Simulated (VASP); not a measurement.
B2W:

```
B W
1.0
     3.02000    0.00000    0.00000
    -1.51000    2.61540    0.00000
     0.00000    0.00000    3.05000
B W
2 1
Direct
  0.33333 0.66667 0.50000
  0.66667 0.33333 0.50000
  0.00000 0.00000 0.00000
```

* Program: VASP 6.6.1
* Task: relaxation of cell and atoms
* Functional: PBE
* Potentials or basis: VASP PAW PBE potentials, release 64 (B, W_sv)
* Cutoff: 520 eV
* k mesh: 13 × 13 × 11
* Occupations: gaussian, width 0.1 eV
* Spin: no spin polarisation

At the start: pressure 38.5 GPa; volume 8.03 Å³/atom.

Problem. Where does the relaxation end?

Solution. Over 10 steps the energy falls by 118.2 meV/atom and the volume is 8.88 Å³/atom (+10.5 %); space group P6/mmm (No. 191, to 0.05 Å).

Step by step:
| step | energy change (eV) | largest force (eV/Å) | pressure (GPa) | volume (Å³) |
| --- | --- | --- | --- | --- |
| 1 | 0.0000 | 0.0000 | 38.48 | 24.09 |
| 2 | 0.3725 | 0.0000 | -39.45 | 31.44 |
| 3 | -0.2941 | 0.0000 | -2.98 | 26.75 |
| 4 | -0.2947 | 0.0000 | -1.65 | 26.64 |
| 5 | -0.3320 | 0.0000 | -0.42 | 26.58 |
| 6 | -0.3529 | 0.0000 | 1.59 | 26.48 |
| 7 | -0.3531 | 0.0000 | 2.42 | 26.44 |
| 8 | -0.3536 | 0.0000 | 2.09 | 26.46 |
| 9 | -0.3510 | 0.0000 | -3.49 | 26.94 |
| 10 | -0.3547 | 0.0000 | 0.07 | 26.63 |

Final structure:
```
B W
1.0
     3.02243    0.00000    0.00000
    -1.51121    2.61750    0.00000
     0.00000    0.00000    3.36554
B W
2 1
Direct
  0.33333 0.66667 0.50000
  0.66667 0.33333 0.50000
  0.00000 0.00000 0.00000
```

Caveat: the volume moved by +11 % from the deposited cell, more than functionals usually miss.

Timing: the PBE cell relaxation behind this (3 atoms in its input) took 2.6 min (wall time) on one MPI rank of Intel Xeon Platinum 8175M (Skylake/Cascade Lake). Launch command: `mpirun -np 1 vasp_std > vasp.out`. The host was shared with other jobs.
